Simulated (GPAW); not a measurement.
The system is HfN.

```
CELL_PARAMETERS angstrom
0.00000 2.45482 2.45482
2.45482 0.00000 2.45482
2.45482 2.45482 0.00000
ATOMIC_POSITIONS crystal
Hf 0.00000 0.00000 0.00000
N 0.25000 0.25000 0.25000
```

The cell comes from a database or a generator and needn't be the stable form of this composition.

```yaml
Program: GPAW 26.7.0
Task: relaxation of cell and atoms
Functional: PBEsol
Dispersion: D3
Potentials_or_basis: PAW data sets generated in the run's folder for this functional
Cutoff: 800 eV
Basis: pw
k_mesh: 9 × 9 × 9
Occupations: fermi-dirac, width 0.05 eV
Spin: no spin polarisation
```

At the start: pressure -7.1 GPa; volume 14.79 Å³/atom.

How do energy, volume and symmetry change on relaxing?

Over 3 steps the energy falls by 10.5 meV/atom and the volume is 14.26 Å³/atom (-3.6 %); space group F-43m (No. 216, to 0.05 Å).

The path:
| step | energy change (eV) | largest force (eV/Å) | pressure (GPa) | volume (Å³) |
| --- | --- | --- | --- | --- |
| 1 | 0.0000 | 0.0000 | -7.08 | 29.59 |
| 2 | -0.0137 | 0.0000 | -4.45 | 29.17 |
| 3 | -0.0210 | 0.0000 | 0.19 | 28.52 |

Final structure:
```xyz
2
Lattice="0.0000 2.4249 2.4249 2.4249 0.0000 2.4249 2.4249 2.4249 0.0000" Properties=species:S:1:pos:R:3 pbc="T T T"
Hf    0.0000    0.0000    0.0000
N     1.2124    1.2124    1.2124
```

Caveat: the real-space grid changes only in steps as the cell moves; pairwise dispersion overbinds metals, which lowers pressure and volume.

Run time: the PBEsol+D3 cell relaxation behind this (2 atoms in its input) took 29 s of wall time on one thread of AMD EPYC 9R45 (Zen 5). The host was shared with other jobs.
